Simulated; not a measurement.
The system is BePd.

```
Pd Be
1.0
     2.81300    0.00000    0.00000
     0.00000    2.81300    0.00000
     0.00000    0.00000    2.81300
Pd Be
1 1
Direct
  0.50000 0.50000 0.50000
  0.00000 0.00000 0.00000
```

Program: an electronic-structure code. Alike in all runs: task band structure; potentials or basis all-electron LAPW, scalar-relativistic; no spin polarisation; cell as given; k mesh 9 × 9 × 9; cutoff (eV) 254; smearing fermi-dirac 0.05 eV; basis error allowed 0.001 eV/atom.

Task: Order these runs on this cell by their pressure, lowest first.
A. level LDA
B. level PBEsol
C. level r2SCAN

Result: A (-8.2 GPa), B (-3.1 GPa), C (-0.2 GPa).

Not every run made on this cell is shown here.

Run times: 3 timed runs behind this (inputs of 2 atoms) took 7.5 to 9.8 s of wall time each, on one thread of Arm Neoverse V1. The hosts were shared, and the program was a development build.
